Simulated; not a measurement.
The system is SnAs.

```xyz
2
Lattice="0.0000 2.8405 2.8405 2.8405 0.0000 2.8405 2.8405 2.8405 0.0000" Properties=species:S:1:pos:R:3 pbc="T T T"
Sn    0.0000    0.0000    0.0000
As    2.8405    2.8405    2.8405
```

Program: an electronic-structure code. Alike in all runs: potentials or basis built-in PAW; cell as given; cutoff (eV) 420.

**Question.** Order these runs on this cell by their pressure, lowest first.
A. level RPBE; spin off; k mesh 8 × 8 × 8; smearing fermi-dirac 0.05 eV; points for each segment of the path 14
B. level PBE; spin off; k mesh 8 × 8 × 8; smearing gaussian 0.011 eV
C. level LDA; spin SOC, no magnetisation; k mesh 6 × 6 × 6; smearing fermi-dirac 0.05 eV; points for each segment of the path 14
D. level PBEsol; spin SOC, no magnetisation; k mesh 6 × 6 × 6; smearing fermi-dirac 0.05 eV; points for each segment of the path 14

**Answer.** C (-0.6 GPa), D (1.1 GPa), B (4.9 GPa), A (6.6 GPa).

Caveats: the PAW data sets come from PBE, with cores solved anew for the run's functional, which leaves a small shift of forces and pressure (some runs).

Time and hardware: 4 timed runs behind this (inputs of 2 atoms) took 0.9 to 24 s of wall time each, on 2 threads of Arm Neoverse V1. Among them: PBE single point, 0.9 s; PBEsol band structure with spin-orbit coupling, 24 s. Each time covers all that its run computed. The hosts were shared, so the times are rough. The program was a development build.
